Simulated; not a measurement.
Structure: IrCl3 (C2/m) from a database structure, at its r2SCAN+rVV10 minimum. It is monoclinic, C2/m (No. 12); conventional cell a = 6.029 Å, b = 10.449 Å, c = 5.939 Å, β = 108.7°, 22.14 Å³ an atom. Around Ir lie 6 Cl at 2.35 Å; around Cl lie 2 Ir at 2.35 Å.

4 runs of a plane-wave code on this cell differ in the functional (and in the settings that go with it). Levels are in eV from each run's valence top; v1 is the last filled band, c1 the first empty one.

Run A, mean stress -3.7 GPa (compression positive):

| point | v4 | v3 | v2 | v1 | c1 | c2 |
| --- | --- | --- | --- | --- | --- | --- |
| Γ | -0.78 | -0.64 | -0.26 | -0.20 | 1.81 | 2.06 |
| Y | -0.54 | -0.36 | -0.25 | 0.00 | 1.71 | 2.18 |
| M | -0.69 | -0.38 | -0.30 | -0.03 | 1.65 | 1.95 |
| A | -0.76 | -0.45 | -0.29 | -0.23 | 1.86 | 2.08 |

Run B, mean stress +0.4 GPa (compression positive):

| point | v4 | v3 | v2 | v1 | c1 | c2 |
| --- | --- | --- | --- | --- | --- | --- |
| Γ | -0.84 | -0.74 | -0.39 | -0.32 | 3.51 | 3.77 |
| Y | -0.64 | -0.49 | -0.38 | 0.00 | 3.36 | 3.87 |
| M | -0.70 | -0.48 | -0.30 | -0.10 | 3.36 | 3.60 |
| A | -0.82 | -0.49 | -0.42 | -0.35 | 3.56 | 3.79 |

Run C, mean stress +0.5 GPa (compression positive):

| point | v4 | v3 | v2 | v1 | c1 | c2 |
| --- | --- | --- | --- | --- | --- | --- |
| Γ | -0.85 | -0.76 | -0.41 | -0.33 | 4.29 | 4.54 |
| Y | -0.65 | -0.50 | -0.39 | 0.00 | 4.12 | 4.64 |
| M | -0.71 | -0.50 | -0.31 | -0.10 | 4.12 | 4.37 |
| A | -0.83 | -0.50 | -0.43 | -0.36 | 4.34 | 4.57 |

Run D, mean stress +7.1 GPa (compression positive):

| point | v4 | v3 | v2 | v1 | c1 | c2 |
| --- | --- | --- | --- | --- | --- | --- |
| Γ | -1.04 | -1.03 | -0.78 | -0.68 | 12.25 | 12.43 |
| Y | -0.99 | -0.87 | -0.71 | 0.00 | 11.91 | 12.72 |
| M | -1.03 | -0.70 | -0.38 | -0.30 | 12.10 | 12.31 |
| A | -0.99 | -0.83 | -0.75 | -0.75 | 12.31 | 12.51 |

Q: Match the runs to LDA, HSE06, PBE0, Hartree-Fock.

A: A is LDA, B is HSE06, C is PBE0, D is Hartree-Fock. In order of the gap: LDA 1.63, HSE06 3.34, PBE0 4.10, Hartree-Fock 11.91 eV.

The values are computed, spin-unpolarised, and not measurements.

Spin-orbit coupling is left out, which matters wherever the heavy atoms make up the band edges.

The program warns that its thresholds are loose for a hybrid's stress.

The meshes of the hybrids are coarse, so their gaps aren't converged to the digits shown.

Cost: 7 timed runs behind this (inputs of 8 atoms) took 9 s to 5.9 min of wall time each (median 89 s), on 4 threads of Intel Xeon Platinum 8259CL (Skylake/Cascade Lake). Among them: LDA single point, 9 s; PBE band structure, 11 s; r2SCAN+rVV10 relaxation, 89 s; HSE06 single point, 3.6 min; PBE0 single point, 4.4 min. Launch command: `dft run input.yaml --threads 4 --pin off --max-ram 7372MiB --backend cpu --events-out ev --progress --plain --runs-dir out`. The times give a sense of scale, and aren't a controlled comparison. The hosts were shared, and the program was a development build.
